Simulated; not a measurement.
A plane-wave DFT run (scalar-relativistic PAW potentials unless the input names others): input and command.

```yaml
crystal:
  lattice:
    - [2.0043871558, 1.157233464, 8.4291937982]
    - [-2.0043871558, 1.157233464, 8.4291937982]
    - [0.0, -2.3144669279, 8.4291937982]
  atoms:
    - { symbol: In, position: [-0.0857340015, 0.0881198087, 0.0011929036] }
    - { symbol: In, position: [0.198306342, 0.023689378, 0.11099786] }
    - { symbol: Se, position: [0.5356083154, 0.6990907706, 0.617349543] }
    - { symbol: Se, position: [0.9093461363, 0.7469732503, 0.8281596933] }
basis:
  ecutwfc: 420
kpoints:
  mp_grid: { grid: [12, 12, 12], kspacing: 0.3 }
hamiltonian:
  xc: pbesol
scf:
  occupations: { method: gaussian, width: 0.03 }
  max_iter: 60
output:
  forces: true
  eigenvalues: true
  stress: true
```

```bash
dft run input.yaml --threads 2 --pin off --max-ram 5120MiB --backend cpu --events-out ev --progress --plain --runs-dir out
```

Task: What is wrong with this input?

Result: The program refuses it, because of a mesh typed together with a spacing (kpoints.mp_grid.kspacing: not typed → 0.3). Without that key it is accepted.

Abridged log:
```
Error: invalid value for `kpoints.mp_grid.kspacing`: mutually exclusive with `grid` — set one or the other
```